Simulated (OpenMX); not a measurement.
**AlP under changes of volume**

One of the cells (20.246 Å³/atom); the others are scaled copies at fixed shape and fractional positions:

```
P Al
1.0
     0.00000    2.72550    2.72550
     2.72550    0.00000    2.72550
     2.72550    2.72550    0.00000
P Al
1 1
Direct
  0.75000 0.75000 0.75000
  0.00000 0.00000 0.00000
```

```yaml
Program: OpenMX 3.8.5
Functional: LDA
Potentials_or_basis: OpenMX 2013 LDA set, P7.0-s2p2d1f1, Al7.0-s2p2d1, fixed grid of 32 × 32 × 32 points
k_mesh: 9 × 9 × 9
Occupations: fermi-dirac, width 0.05 eV
Spin: no spin polarisation
```

```tsv
volume (Å³/atom)	energy over the lowest point (meV/atom)	gap on the mesh (eV)
19.031	21.39	1.48
19.436	?	?
19.841	2.06	1.57
20.246	0.00	1.61
20.651	2.41	1.65
21.056	8.90	1.69
21.461	19.11	1.72
```

Problem. What does the run at 19.436 Å³/atom give?

Solution. Energy over the lowest point 9.01 meV/atom; gap on the mesh 1.53 eV.

Worked out: A Birch-Murnaghan fit of order 3 (a polynomial in V^(-2/3)) to the other rows has its minimum at 20.22 Å³/atom with B0 = V·E''(V) = 89 GPa and B' = 3.6. It gives 9.03 meV/atom at 19.436 Å³/atom, against the run's 9.01. A straight line through the other rows of the gap, of slope 2.01 eV per unit of ln V, gives 1.53 eV, against the run's 1.53.

Energies are extrapolated to zero smearing.

Caveats: an odd mesh through Γ misses points on the zone boundary, where band edges often lie; the basis of atomic orbitals isn't converged, which shifts pressures, moduli and gaps.

Run times: 7 timed runs behind this (LDA single point; inputs of 2 atoms) took 57 to 64 s of wall time each (median 61 s), on one thread of Intel Xeon 6975P-C (Granite Rapids). Launch command: `openmx AlP.dat -nt 1 > AlP.std`. The hosts were shared, so the times are rough.
